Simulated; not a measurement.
Input and command of a calculation (plane waves; scalar-relativistic PAW potentials unless the input names others):

```yaml
crystal:
  lattice:
    - [4.3795376509, 1.0e-10, 0.0]
    - [-2.1897688255, 3.7927908625, 0.0]
    - [0.0, 0.0, 7.218971668]
  atoms:
    - { symbol: Ga, position: [0.3333333333, 0.6666666667, 0.0004882973] }
    - { symbol: Ga, position: [0.6666666667, 0.3333333333, 0.5004882973] }
    - { symbol: Sb, position: [0.3333333333, 0.6666666667, 0.3745117027] }
    - { symbol: Sb, position: [0.6666666667, 0.3333333333, 0.8745117027] }
basis:
  ecutwfc: 420
kpoints:
  mp_grid: { grid: [12, 12, 6] }
hamiltonian:
  xc: pbe
  hubbard: { sites: [{ species: Sb, l: f, u_eff: 4.0 }] }
scf:
  occupations: { method: gaussian, width: 0.01 }
  max_iter: 80
output:
  forces: true
  eigenvalues: true
  stress: true
```

```bash
dft run input.yaml --threads 1 --pin off --max-ram 2560MiB --backend cpu --events-out ev --progress --plain --runs-dir out
```

**Question.** What is wrong with this input?

**Answer.** The program refuses it, because of a U on a shell that isn't there (hamiltonian.hubbard: not typed → {"sites": [{"species": "Sb", "l": "f", "u_eff": 4.0}]}). Without that key it is accepted.

Abridged log:
```
Error: inconsistent input (hamiltonian.hubbard.sites[].l, hamiltonian.hubbard.sites[].shell): the file of Sb doesn't list 4f, and it can't be added: PBE doesn't bind the shell 4f of the free atom, whose level lies at +1.08 eV. Type an atom or ion with it (hamiltonian.pseudopotentials.projection_atoms), take another file or name another shell
```